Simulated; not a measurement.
**Charge transition levels of the Ni on the Ba site in BaS, term by term**

All numbers below come from DFT PBE, scalar-relativistic, plane waves, PAW. (420 eV cutoff, 2×2×2 k-mesh, shifted by half a step, Gaussian smearing of 0.01 eV, collinear spin)

Host crystal, relaxed:

```yaml
crystal:
  lattice:
    - [0.00000, 3.21426, 3.21426]
    - [3.21426, 0.00000, 3.21426]
    - [3.21426, 3.21426, 0.00000]
  atoms:
    - { symbol: Ba, position: [0.00000, 0.00000, 0.00000] }
    - { symbol: S, position: [0.50000, 0.50000, 0.50000] }
```

The Ni on the Ba site was set at (0.000, 0.000, 0.000) of the host cell, in a supercell of 32 sites (1063 Å³), relaxed at fixed cell in each charge q. The host's Kohn–Sham gap is 2.23 eV and its static dielectric constant 15.3 (mean). For each charge: the supercell's free energy over the neutral one with q electrons exchanged at the valence band top, F(q) − F(0) + qE_v; the image-charge term; and the term that aligns the potential far from the defect with the host's.

Spin-orbit coupling is left out, which matters for the bands and energies of heavy elements.

```json
{"q": "+1", "F(q) − F(0) + qE_v (eV)": "0.076", "image charge (eV)": "0.133", "alignment (eV)": "-0.424"}
{"q": "0", "F(q) − F(0) + qE_v (eV)": "0.000", "image charge (eV)": "0.000", "alignment (eV)": "0.000"}
{"q": "-1", "F(q) − F(0) + qE_v (eV)": "1.086", "image charge (eV)": "0.133", "alignment (eV)": "0.285"}
```

Problem. Add the terms and find the levels between neighbouring charges, ε(q/q′) = [A(q′) − A(q)]/(q − q′), with and without the two corrections.

Solution. A(q): -0.214 eV for +1, 0.000 eV for 0, 1.504 eV for -1.
```tsv
level	corrected (eV over E_v)	uncorrected (eV)
(+1/0)	0.21	-0.08
(0/-1)	1.50	1.09
```

As a check, a point charge in a simple cubic cell of this volume has q²αe²/(2εL) = 0.131 q² eV (e² = 14.40 eV Å, α = 2.837, L = 10.20 Å); the shape of the real cell can change it somewhat. The term grows as q², so it pushes donor levels down and acceptor levels up. The program doubts the alignment for q = +1, -1, so levels beside it are uncertain by about that term.

Problem. Which of these charges is lowest with the Fermi level at the valence band top, at mid-gap and at the conduction band bottom?

Solution. The line A(q) + qE_F that lies lowest gives the charge: +1 at E_F = 0.00 eV, 0 at E_F = 1.12 eV, -1 at E_F = 2.23 eV. In charge +1, -1 the cell has partly filled levels, from a carrier spread over the host's bands, a defect level that the small cell broadens into a band, or a degenerate defect level that the symmetric start can't split, so the levels beside it are doubtful. Without the alignment that the program doubts, the level (+1/0) would lie at -0.21 eV, outside the gap, so these runs don't decide whether the defect changes charge there. Charges beyond those computed could lie lower near the band edges.

Problem. The neutral defect forms at 6.90 eV with atoms taken from and returned to the elements. What are the formation energies at those three Fermi levels, and what share of sites would hold the defect at 1200 K with E_F at mid-gap, if the host still stood at that temperature?

Solution. E_f = E_f(0) + A(q) + qE_F = 6.69, 6.90, 6.17 eV. In the dilute limit the share is exp(−E_f/k_BT) = exp(−6.900/0.1034) = 1.0×10⁻²⁹, leaving out degeneracy and vibrational entropy. Both elements stand at their elemental potentials, a limit that the host or competing compounds often put out of reach. The small cell and the narrow Kohn–Sham gap leave errors of tenths of an eV or more, which change the share by orders of magnitude.

Run times: 7 of the runs behind this took 3.5 s to 3.4 min of wall time each (median 25 s), on 1 to 10 threads of various Arm Neoverse and Intel Xeon processors (where recorded). For example: PBE single point, 7.5 s on 4 threads; PBE relaxation (3 runs), 1.7 to 3.4 min each on 4 threads. Launch command of the longest: `dft run input.yaml --threads 4 --pin off --max-ram 6144MiB --backend cpu --events-out ev --progress --plain --runs-dir out`. This isn't a like-for-like benchmark. Some machines were shared, and the program was a development build.
